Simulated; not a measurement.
**Choice of functional: ThN**

```
Th N
1.0
     0.00000    2.57500    2.57500
     2.57500    0.00000    2.57500
     2.57500    2.57500    0.00000
Th N
1 1
Cartesian
  2.5750 2.5750 2.5750
  0.0000 0.0000 0.0000
```

Atoms are numbered in the order listed.

The cell is COD entry 1538279, as deposited and not checked against the literature; nothing was relaxed.

No spin–orbit coupling, which matters for the heavy atoms here.

One fixed cell is solved with several functionals by all-electron LAPW, scalar-relativistically. A positive pressure means that the functional wants a larger cell.

Numerical set-up: a Γ-centred 10×10×10 k mesh, Fermi–Dirac smearing of 0.03 eV, basis error target 0.5 meV/atom, no spin polarisation.

(1) One of the runs gave P (GPa) = -2.76, lowest level at Γ above −25 eV, from the valence-band top or, without a gap, the Fermi level (eV) = -16.16. Which setting was it?
A. PBE
B. LDA
C. r²SCAN
D. PBEsol

## Answers

(1) D. The full set:
| setting | P (GPa) | lowest level at Γ above −25 eV, from the valence-band top or, without a gap, the Fermi level (eV) |
| --- | --- | --- |
| PBE | 2.50 | -16.22 |
| LDA | -5.64 | -16.19 |
| PBEsol | -2.76 | -16.16 |
| r²SCAN | 2.15 | -17.08 |

Cost: 4 timed runs behind this (inputs of 2 atoms) took 16 to 37 s of wall time each, on one thread (processor not recorded). The program was a development build.
